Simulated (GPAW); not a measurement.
Crystal: YSi2.

```
Y Si
1.0
     3.85000    0.00000    0.00000
    -1.92500    3.33420    0.00000
     0.00000    0.00000    4.14000
Y Si
1 2
Cartesian
  0.0000 0.0000 0.0000
  1.9250 1.1114 2.0700
  0.0000 2.2228 2.0700
```

| Item | Value |
| --- | --- |
| Program | GPAW 26.7.0 |
| Task | single point |
| Functional | PBE |
| Potentials or basis | GPAW PAW data sets (gpaw-data 1.2.1) |
| Cutoff | 600 eV |
| Basis | pw |
| k mesh | 8 × 8 × 7 |
| Occupations | fermi-dirac, width 0.05 eV |
| Spin | no spin polarisation |

On this cell: pressure 10.8 GPa; largest force under 0.003 eV/Å; band gap on the k mesh none (metal or under the smearing width).

The same run follows on a disturbed copy (atoms moved at random, drawn with an rms of 0.05 Å):

```
CELL_PARAMETERS angstrom
3.85000 0.00000 0.00000
-1.92500 3.33420 0.00000
0.00000 0.00000 4.14000
ATOMIC_POSITIONS crystal
Y 0.99892 0.00083 0.00705
Si 0.66797 0.32804 0.49821
Si 0.33790 0.65846 0.49908
```

Task: What does the disturbed cell give?

Result: The energy (extrapolated to zero smearing) moves by +4.4 meV/atom; pressure 10.9 GPa; largest force 0.476 eV/Å; band gap on the k mesh none (metal or under the smearing width).

Forces on the atoms (eV/Å):
```
Y    0.132 -0.112 -0.346
Si   0.249 -0.114  0.170
Si  -0.380  0.226  0.175
```

Stress tensor (GPa, compression positive):
```
16.67 -0.91 -0.08
-0.91 15.71  0.07
-0.08  0.07  0.40
```

Run times: of two timed runs behind this (PBE single point; inputs of 3 atoms), the shorter took 22 s of wall time and the longer 2.2 min, on one thread of Arm Neoverse V2. The hosts were shared with other jobs, which can slow a run.
